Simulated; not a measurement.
# GaAs at 50 GPa: from Born charge to LO–TO splitting and polaron coupling

Method: DFT LDA, scalar-relativistic, plane waves, PAW. Cutoff 420 eV, 12×12×12 k-points (Γ-centred), fixed occupations. No spin polarisation. Phonons by linear response, acoustic sum rule imposed.

The cell, relaxed at 50 GPa:
```xyz
2
Lattice="0.0000 2.5150 2.5150 2.5150 0.0000 2.5150 2.5150 2.5150 0.0000" Properties=species:S:1:pos:R:3 pbc="T T T"
Ga    0.0000    0.0000    0.0000
As    3.7724    3.7724    3.7724
```

The real crystal has changed phase below this pressure. The run warned that the force constants aren't converged on this k mesh, so the frequencies and all that is formed from them are rough. The bands were filled as in an insulator; under compression the gap may have closed between mesh points.

Linear response gives ν_TO = 393.9 cm⁻¹, Born charges ±1.519 e (positive on Ga) and ε∞ = 10.610. The primitive cell holds 31.814 Å³, and the masses are 69.723 and 74.922 amu.

Question: Find ν_LO and the static dielectric constant.

Answer: The long-wave field adds a restoring force: ω_LO² − ω_TO² = Z*²e²/(ε_vac ε∞ μV). In these units ν_LO² − ν_TO² = 4.92064×10⁷ Z*²/(μ V ε∞) cm⁻², with μ = m₁m₂/(m₁ + m₂) = 36.114 amu: 9316 cm⁻². So ν_LO = √(393.9² + 9316) = 405.6 cm⁻¹, and the run gives 405.6. Lyddane–Sachs–Teller then gives ε0 = ε∞ (ν_LO/ν_TO)² = 11.25, against 11.25 in the run (it forms both from the same three quantities, so the match checks the arithmetic only). Between ν_TO and ν_LO the dielectric function is negative and an undamped crystal reflects fully: a reststrahlen band from 24.7 to 25.4 μm.

Question: What do the Clausius–Mossotti polarisability and the Szigeti charge come to?

Answer: With the Lorentz local field, α = (3V/4π)(ε∞ − 1)/(ε∞ + 2) = 5.79 Å³ for the pair, and e_S = 3Z*/(ε∞ + 2) = 0.36 e. The Born charge includes the electrons' response to the dipole's own local field, and e_S takes that enhancement out. The Lorentz field assumes point-like polarisable ions, a poor picture once ε∞ is this large, since the electron clouds then overlap or are shared, so both numbers are formal here.

Question: How strongly does a slow electron couple to the LO mode?

Answer: For one isotropic parabolic band, Fröhlich's constant is α_F = (1/ε∞ − 1/ε0) √(m* Ry/ħω_LO), with Ry = 13.606 eV, ħω_LO = 50.3 meV and m* in free-electron masses: α_F = 0.0053 × 16.45 × √m* = 0.09 √m*. The band mass isn't part of this run; for m* = 0.1, 0.3 and 1 it gives 0.03, 0.05, 0.09. In weak coupling the polaron lies α_F ħω_LO below the band edge (2 meV at m* = 0.3) with a mass m*(1 + α_F/6); past α_F of about 5 or 6 that expansion fails. A semilocal functional's ε∞ tends to be too large, which taken alone lowers α_F.

Cost: 1 run of about 2.1 core-minutes, on Intel Xeon Platinum 8488C (Sapphire Rapids) (shared hosts).

GaAs in this compressed zinc-blende form is only weakly polar in its lattice response: ε0 = 11.25 lies little above ε∞ = 10.610, and the LO–TO splitting is correspondingly small. The bond is largely covalent, with a modest electronegativity difference, so moving the sublattices apart creates a limited dipole, while the stiff bonds restrict the displacement a field can produce. Electronic screening then weakens the long-range field that raises the LO mode. It does not, however, reduce the ionic term ε0 − ε∞, which depends on the Born charge, cell volume and TO stiffness.

The Born charge measures charge flow during displacement, not a static charge on Ga. The same small ionic response makes Fröhlich coupling weak over the masses considered. This does not imply weak electron–phonon scattering overall: compression favours X-like conduction minima in GaAs, where the mass is anisotropic and deformation-potential and intervalley processes, absent from α_F, may matter more.
